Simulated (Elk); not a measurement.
# BiTe (Fm-3m) in Elk: further runs

The runs below take BiTe through equation of state, with LDA.

Program: Elk 11.2.3 (patched build). These are calculated values, not measurements. Logs are shortened: lines on timing, memory, paths and dates and some standing lists are left out, and cuts for length are marked.

**1. The crystal as given**

Symmetry: Fm-3m, No. 225, cubic system. Conventional cell: a = 6.470 Å, b = 6.470 Å, c = 6.470 Å, α = 90.00°, β = 90.00°, γ = 90.00°. Bi (site symmetry m-3m) has 6 Te at 3.23 Å as nearest neighbours. Te (site symmetry m-3m) is surrounded by 6 Bi at 3.23 Å.

**2. Equation of state, LDA, 31.82 Å³/atom (volume scaled by 0.94)**

The input, elk.in:

```
tasks
  0

xctype
  3

rgkmax
  10.0

gmaxvr
  20.0

lmaxapw
  10

lmaxo
  8

nrmtscf
  1.5

nxlo
  2

lorbcnd
  .true.

nempty
  8

epspot
  1e-06

epsengy
  1e-05

maxscl
  120

stype
  3

swidth
  0.001837466

tforce
  .true.

sppath
  './'

avec
  0.00000000000 5.98846850622 5.98846850622
  5.98846850622 0.00000000000 5.98846850622
  5.98846850622 5.98846850622 0.00000000000

atoms
  2
  'Bi.in'
  1
  0.0000000000 0.0000000000 0.0000000000   0.000 0.000 0.000
  'Te.in'
  1
  0.5000000000 0.5000000000 0.5000000000   0.000 0.000 0.000

ngridk
  7 7 7
```

The input, Bi.in:

```
 'Bi'                                       : spsymb
 'bismuth'                                  : spname
  -83.0000                                  : spzn
   380947.9285                              : spmass
  0.219529E-06    2.8000    49.7254    700    : rminsp, rmt, rmaxsp, nrmt
  24                                        : nstsp
   1   0   1   2.00000  T                   : nsp, lsp, ksp, occsp, spcore
   2   0   1   2.00000  T
   2   1   1   2.00000  T
   2   1   2   4.00000  T
   3   0   1   2.00000  T
   3   1   1   2.00000  T
   3   1   2   4.00000  T
   3   2   2   4.00000  T
   3   2   3   6.00000  T
   4   0   1   2.00000  T
   4   1   1   2.00000  T
   4   1   2   4.00000  T
   4   2   2   4.00000  T
   4   2   3   6.00000  T
   4   3   3   6.00000  T
   4   3   4   8.00000  T
   5   0   1   2.00000  T
   5   1   1   2.00000  T
   5   1   2   4.00000  T
   5   2   2   4.00000  F
   5   2   3   6.00000  F
   6   0   1   2.00000  F
   6   1   1   1.00000  F
   6   1   2   2.00000  F
   1                                        : apword
    0.1500   0  F                           : apwe0, apwdm, apwve
   0                                        : nlx
   5                                        : nlorb
   0   2                                    : lorbl, lorbord
    0.1500   0  F                           : lorbe0, lorbdm, lorbve
    0.1500   1  F
   1   2                                    : lorbl, lorbord
    0.1500   0  F                           : lorbe0, lorbdm, lorbve
    0.1500   1  F
   2   2                                    : lorbl, lorbord
    0.1500   0  F                           : lorbe0, lorbdm, lorbve
    0.1500   1  F
   2   2                                    : lorbl, lorbord
    0.1500   0  F                           : lorbe0, lorbdm, lorbve
   -0.9498   0  T
   0   2                                    : lorbl, lorbord
    0.1500   0  F                           : lorbe0, lorbdm, lorbve
   -0.5393   0  T
```

The input, Te.in:

```
 'Te'                                       : spsymb
 'tellurium'                                : spname
  -52.0000                                  : spzn
   232600.5708                              : spmass
  0.277350E-06    2.6000    40.9670    600    : rminsp, rmt, rmaxsp, nrmt
  17                                        : nstsp
   1   0   1   2.00000  T                   : nsp, lsp, ksp, occsp, spcore
   2   0   1   2.00000  T
   2   1   1   2.00000  T
   2   1   2   4.00000  T
   3   0   1   2.00000  T
   3   1   1   2.00000  T
   3   1   2   4.00000  T
   3   2   2   4.00000  T
   3   2   3   6.00000  T
   4   0   1   2.00000  T
   4   1   1   2.00000  T
   4   1   2   4.00000  T
   4   2   2   4.00000  F
   4   2   3   6.00000  F
   5   0   1   2.00000  F
   5   1   1   2.00000  F
   5   1   2   2.00000  F
   1                                        : apword
    0.1500   0  F                           : apwe0, apwdm, apwve
   0                                        : nlx
   5                                        : nlorb
   0   2                                    : lorbl, lorbord
    0.1500   0  F                           : lorbe0, lorbdm, lorbve
    0.1500   1  F
   1   2                                    : lorbl, lorbord
    0.1500   0  F                           : lorbe0, lorbdm, lorbve
    0.1500   1  F
   2   2                                    : lorbl, lorbord
    0.1500   0  F                           : lorbe0, lorbdm, lorbve
    0.1500   1  F
   2   2                                    : lorbl, lorbord
    0.1500   0  F                           : lorbe0, lorbdm, lorbve
   -1.5022   0  T
   0   2                                    : lorbl, lorbord
    0.1500   0  F                           : lorbe0, lorbdm, lorbve
   -0.5594   0  T
```

Potentials or basis: APW+lo converged.

On the command line:

```
$ OMP_NUM_THREADS=2 elk
```

INFO.OUT:

```text
┌─────────────────────────┐
│ Elk code version 11.2.3 │
└─────────────────────────┘

All units are atomic (Hartree, Bohr, etc.)

┌─────────────────────────────────────────────────┐
│ Ground-state run starting from atomic densities │
└─────────────────────────────────────────────────┘

Lattice vectors :
   0.000000000       5.988468506       5.988468506
   5.988468506       0.000000000       5.988468506
   5.988468506       5.988468506       0.000000000

Reciprocal lattice vectors :
 -0.5246070260      0.5246070260      0.5246070260
  0.5246070260     -0.5246070260      0.5246070260
  0.5246070260      0.5246070260     -0.5246070260

Unit cell volume      :    429.5139814
Brillouin zone volume :   0.5775137113

Muffin-tin inner radius fraction :   0.1000000000E-01

Nuclei treated as point charges

Species : 1 (Bi)
 parameters loaded from : Bi.in
 name : bismuth
 nuclear charge    :   -83.00000000
 electronic charge :    83.00000000
 atomic mass :    380947.9285
 muffin-tin radius :    2.800000000
 number of radial points in muffin-tin :   1049
 inner part over the whole radius :   0.9974849821E-02
 number on inner part of muffin-tin    :    761
 approximate nuclear radius :   0.1052171418E-03
 number of mesh points to nuclear radius :    412
 atomic positions (lattice), magnetic fields (Cartesian) :
  1 :   0.00000000  0.00000000  0.00000000    0.00000000  0.00000000  0.00000000

Species : 2 (Te)
 parameters loaded from : Te.in
 name : tellurium
 nuclear charge    :   -52.00000000
 electronic charge :    52.00000000
 atomic mass :    232600.5708
 muffin-tin radius :    2.600000000
 number of radial points in muffin-tin :    897
 inner part over the whole radius :   0.9944717976E-02
 number on inner part of muffin-tin    :    646
 approximate nuclear radius :   0.8944870508E-04
 number of mesh points to nuclear radius :    338
 atomic positions (lattice), magnetic fields (Cartesian) :
  1 :   0.50000000  0.50000000  0.50000000    0.00000000  0.00000000  0.00000000

Total number of atoms per unit cell :    2
Total muffin-tin volume :    165.5744992
 ratio of muffin-tin to unit cell volume :   0.3854926880

Spin treatment :
 spin-unpolarised

Number of Bravais lattice symmetries :   48
Number of crystal symmetries         :   48
Crystal has inversion symmetry
Real symmetric eigensolver will be used

k-point grid :      7     7     7
k-point offset :    0.000000000       0.000000000       0.000000000
k-point set is reduced with full crystal symmetry group
Total number of k-points :       20

Muffin-tin radius times maximum |G+k| :    10.00000000
 using average radius
Maximum |G+k| for APW functions       :    3.703703704
Maximum (1/2)|G+k|²                   :    6.858710562
Maximum |G| for potential and density :    20.00000000
Constant for pseudocharge density :   14
 order of it for each species :   21  21
 order of it for pair densities of each species (exact exchange by exxq0 0: 23) :   20  18
Radial integration step length :    1

G-vector grid sizes :     54    54    54
Number of G-vectors :    58071

Maximum angular momentum used for
 APW functions            :   10
 outer part of muffin-tin :    8
 inner part of muffin-tin :    2

Total nuclear charge    :   -135.0000000
Total core charge       :    104.0000000
Total valence charge    :    31.00000000
Total excess charge     :    0.000000000
Total electronic charge :    135.0000000

Effective Wigner radius, rₛ :   0.9123993682

Number of empty states         :     16
Total number of valence states :     32
Total number of core states    :    104

Conduction state local-orbitals added automatically
Third-order local-orbitals added for an l without core states : F
Total number of local-orbitals :    224

Exchange-correlation functional :      3     0     0
 Perdew-Wang/Ceperley-Alder, Phys. Rev. B 45, 13244 (1992)
 gradient requirement :    0
 local density approximation (LDA)

Smearing type :    3
[... 16 lines left out ...]

Energies :
 Fermi                       :     0.10764075183100
[... 54 lines left out ...]
 muffin-tins (core leakage)
  species : 1 (Bi)
   atom 1                    :    81.10636366     (  0.7018146258E-03)
  species : 2 (Te)
   atom 1                    :    49.98646198     (  0.4169113081E-03)
 total in muffin-tins        :    131.0928256
 total calculated charge     :    134.9988331
 total charge                :    135.0000000
 error                       :   0.1166932100E-02

RMS change in Kohn-Sham potential (target) :   0.7148309559E-01 (  0.1000000000E-05)
Absolute change in total energy (target)   :   0.3238640273     (  0.1000000000E-04)

[... 13 loops left out; their totals and residuals stand in TOTENERGY.OUT and RMSDVS.OUT ...]

┌──────────────────┐
│ Loop number : 16 │
└──────────────────┘

Energies :
 Fermi                       :     0.24761094480601
 sum of occupied eigenvalues :     -17490.798062878
 electron kinetic            :      32405.291930795
 core electron kinetic       :      32087.542305329
 Coulomb                     :     -60209.019133800
 Coulomb potential           :     -49155.944083721
 nuclear-nuclear             :     -2228.8317991287
 electron-nuclear            :     -66838.388726084
 Madelung                    :     -35631.047091940
 xc potential                :     -740.14590995178
 exchange                    :     -543.89036373788
 correlation                 :     -13.736442293790
 electron entropic           :    -0.80495575880718E-03
 total energy                :     -28361.354813993

Density of states at Fermi energy :    81.45178400
 (states/Hartree/unit cell)

Estimated indirect band gap :   0.5235444773E-03
 from k-point 5 to k-point 8
Estimated direct band gap   :   0.9120729732E-03
 at k-point 8

Charges :
 core                        :    104.0000000
 valence                     :    31.00000000
 interstitial                :    3.896837433
 muffin-tins (core leakage)
  species : 1 (Bi)
   atom 1                    :    81.16787386     (  0.6796759353E-03)
  species : 2 (Te)
   atom 1                    :    49.93528870     (  0.4070210644E-03)
 total in muffin-tins        :    131.1031626
 total calculated charge     :    134.9988672
 total charge                :    135.0000000
 error                       :   0.1132753491E-02

RMS change in Kohn-Sham potential (target) :   0.5624126105E-08 (  0.1000000000E-05)
Absolute change in total energy (target)   :   0.2888311428E-05 (  0.1000000000E-04)

Convergence targets achieved

┌──────────────────┐
│ Loop number : 17 │
└──────────────────┘

Energies :
 Fermi                       :     0.24761094510734
 sum of occupied eigenvalues :     -17490.798062863
 electron kinetic            :      32405.291930857
 core electron kinetic       :      32087.542305361
 Coulomb                     :     -60209.019133797
 Coulomb potential           :     -49155.944083740
 nuclear-nuclear             :     -2228.8317991287
 electron-nuclear            :     -66838.388726090
 Madelung                    :     -35631.047091927
 xc potential                :     -740.14590998016
 exchange                    :     -543.89036373786
 correlation                 :     -13.736442293829
 electron entropic           :    -0.80495575844216E-03
 total energy                :     -28361.354813927

Density of states at Fermi energy :    81.45178395
 (states/Hartree/unit cell)

Estimated indirect band gap :   0.5235444997E-03
 from k-point 5 to k-point 8
Estimated direct band gap   :   0.9120730013E-03
 at k-point 8

Charges :
 core                        :    104.0000000
 valence                     :    31.00000000
 interstitial                :    3.896837432
 muffin-tins (core leakage)
  species : 1 (Bi)
   atom 1                    :    81.16787387     (  0.6796759380E-03)
  species : 2 (Te)
   atom 1                    :    49.93528870     (  0.4070210608E-03)
 total in muffin-tins        :    131.1031626
 total calculated charge     :    134.9988672
 total charge                :    135.0000000
 error                       :   0.1132753489E-02

┌──────────────────────────────┐
│ Self-consistent loop stopped │
└──────────────────────────────┘

Warning : core states of species 1 leak from the muffin-tin :   0.6796759380E-03

Warning : core states of species 2 leak from the muffin-tin :   0.4070210608E-03

Wrote STATE.OUT

Forces :
 species :    1 (Bi)
  atom :    1
   Hellmann-Feynman          :    -0.00000000   -0.00000000    0.00000000
   IBS                       :     0.00000000    0.00000000   -0.00000000
   total force               :     0.00000000    0.00000000    0.00000000
   total magnitude           :     0.00000000
 species :    2 (Te)
  atom :    1
   Hellmann-Feynman          :    -0.00000000    0.00000000   -0.00000000
   IBS                       :     0.00000000   -0.00000000    0.00000000
   total force               :    -0.00000000   -0.00000000   -0.00000000
   total magnitude           :     0.00000000
```

It took 29 s on 2 threads of Arm Neoverse V2, shared host; peak memory 0.23 GiB.

What came out:

- Free energy: -771751.7803 eV
- Band gap on the k mesh: none (metal or under the smearing width)
- Density of states at the Fermi level: 2.99 states/eV per cell

Caveat: spin-orbit coupling is left out, which moves the levels of the heavy elements; some core charge leaks from the spheres.

**3. Equation of state, LDA, 32.50 Å³/atom (volume scaled by 0.96)**

Edit elk.in of step 2 so:

```diff
@@ -52,5 +52,5 @@
 avec
-  0.00000000000 5.98846850622 5.98846850622
-  5.98846850622 0.00000000000 5.98846850622
-  5.98846850622 5.98846850622 0.00000000000
+  0.00000000000 6.03064220917 6.03064220917
+  6.03064220917 0.00000000000 6.03064220917
+  6.03064220917 6.03064220917 0.00000000000
```

Bi.in is that of step 2.

Te.in is that of step 2.

Potentials or basis: APW+lo converged.

On the command line:

```
$ OMP_NUM_THREADS=2 elk
```

Run time: 31 s. Hardware: 2 threads of Arm Neoverse V2, shared host; peak memory 0.23 GiB.

It converged, with:

```yaml
Free_energy: -771751.7800 eV
Band_gap_on_the_k_mesh: none (metal or under the smearing width)
Density_of_states_at_the_Fermi_level: 2.98 states/eV per cell
```

Caveat: spin-orbit coupling is left out, which moves the levels of the heavy elements; some core charge leaks from the spheres.

**4. Equation of state, LDA, 33.18 Å³/atom (volume scaled by 0.98)**

Edit elk.in of step 3 so:

```diff
@@ -52,5 +52,5 @@
 avec
-  0.00000000000 6.03064220917 6.03064220917
-  6.03064220917 0.00000000000 6.03064220917
-  6.03064220917 6.03064220917 0.00000000000
+  0.00000000000 6.07223415936 6.07223415936
+  6.07223415936 0.00000000000 6.07223415936
+  6.07223415936 6.07223415936 0.00000000000
```

Bi.in is that of step 3.

Te.in is that of step 3.

On the command line:

```
$ OMP_NUM_THREADS=2 elk
```

Run time: 32 s. Hardware: 2 threads of Arm Neoverse V2, shared host; peak memory 0.23 GiB.

Results (log left out):

```
Free energy                          : -771751.7704 eV
Band gap on the k mesh               : none (metal or under the smearing width)
Density of states at the Fermi level : 2.93 states/eV per cell
```

Caveat: spin-orbit coupling is left out, which moves the levels of the heavy elements; some core charge leaks from the spheres.

**5. Equation of state, LDA, 33.86 Å³/atom**

Edit elk.in of step 4 so:

```diff
@@ -52,5 +52,5 @@
 avec
-  0.00000000000 6.07223415936 6.07223415936
-  6.07223415936 0.00000000000 6.07223415936
-  6.07223415936 6.07223415936 0.00000000000
+  0.00000000000 6.11326401316 6.11326401316
+  6.11326401316 0.00000000000 6.11326401316
+  6.11326401316 6.11326401316 0.00000000000
```

Bi.in is that of step 4.

Te.in is that of step 4.

On the command line:

```
$ OMP_NUM_THREADS=2 elk
```

Run time: 32 s. Hardware: 2 threads of Arm Neoverse V2, shared host; peak memory 0.24 GiB.

The run converged. Its results:

* Free energy: -771751.7522 eV
* Band gap on the k mesh: none (metal or under the smearing width)
* Density of states at the Fermi level: 2.84 states/eV per cell

Caveat: spin-orbit coupling is left out, which moves the levels of the heavy elements; some core charge leaks from the spheres.

**6. Equation of state, LDA, 34.53 Å³/atom (volume scaled by 1.02)**

Edit elk.in of step 5 so:

```diff
@@ -52,5 +52,5 @@
 avec
-  0.00000000000 6.11326401316 6.11326401316
-  6.11326401316 0.00000000000 6.11326401316
-  6.11326401316 6.11326401316 0.00000000000
+  0.00000000000 6.15375038514 6.15375038514
+  6.15375038514 0.00000000000 6.15375038514
+  6.15375038514 6.15375038514 0.00000000000
```

Bi.in is that of step 5.

Te.in is that of step 5.

Potentials or basis: APW+lo converged.

On the command line:

```
$ OMP_NUM_THREADS=2 elk
```

It took 32 s on 2 threads of Arm Neoverse V2, shared host; peak memory 0.24 GiB.

It converged, with:

| Property | Result |
| --- | --- |
| Free energy | -771751.7266 eV |
| Band gap on the k mesh | none (metal or under the smearing width) |
| Density of states at the Fermi level | 2.74 states/eV per cell |

Caveat: spin-orbit coupling is left out, which moves the levels of the heavy elements; some core charge leaks from the spheres.

**7. Equation of state, LDA, 35.21 Å³/atom (volume scaled by 1.04)**

Edit elk.in of step 6 so:

```diff
@@ -52,5 +52,5 @@
 avec
-  0.00000000000 6.15375038514 6.15375038514
-  6.15375038514 0.00000000000 6.15375038514
-  6.15375038514 6.15375038514 0.00000000000
+  0.00000000000 6.19371092305 6.19371092305
+  6.19371092305 0.00000000000 6.19371092305
+  6.19371092305 6.19371092305 0.00000000000
```

Bi.in is that of step 6.

Te.in is that of step 6.

On the command line:

```
$ OMP_NUM_THREADS=2 elk
```

It took 34 s on 2 threads of Arm Neoverse V2, shared host; peak memory 0.24 GiB.

It converged, with:

```
Free energy                          : -771751.6944 eV
Band gap on the k mesh               : none (metal or under the smearing width)
Density of states at the Fermi level : 2.63 states/eV per cell
```

Caveat: spin-orbit coupling is left out, which moves the levels of the heavy elements; some core charge leaks from the spheres.

**8. Equation of state, LDA, 35.89 Å³/atom (volume scaled by 1.06)**

Edit elk.in of step 7 so:

```diff
@@ -52,5 +52,5 @@
 avec
-  0.00000000000 6.19371092305 6.19371092305
-  6.19371092305 0.00000000000 6.19371092305
-  6.19371092305 6.19371092305 0.00000000000
+  0.00000000000 6.23316237461 6.23316237461
+  6.23316237461 0.00000000000 6.23316237461
+  6.23316237461 6.23316237461 0.00000000000
```

Bi.in is that of step 7.

Te.in is that of step 7.

On the command line:

```
$ OMP_NUM_THREADS=2 elk
```

Run time: 32 s. Hardware: 2 threads of Arm Neoverse V2, shared host; peak memory 0.25 GiB.

The run converged. Its results:

- Free energy: -771751.6561 eV
- Band gap on the k mesh: none (metal or under the smearing width)
- Density of states at the Fermi level: 2.53 states/eV per cell

Caveat: spin-orbit coupling is left out, which moves the levels of the heavy elements; some core charge leaks from the spheres.

**9. Equation of state, LDA**

Potentials or basis: APW+lo converged.

This step only gathers the single runs of the series.

Results:

```yaml
Equilibrium_volume: 32.14 Å³/atom
Bulk_modulus: 56 GPa
Pressure_derivative_of_the_bulk_modulus: 4.4
```

Energy against volume, from the lowest point:
```tsv
volume (Å³/atom)	energy (meV/atom)
31.824	0.00
32.501	0.17
33.178	4.97
33.855	14.03
34.532	26.86
35.209	42.93
35.886	62.11
```

Caveat: spin-orbit coupling is left out, which moves the levels of the heavy elements. LDA usually gives volumes a few per cent too small.
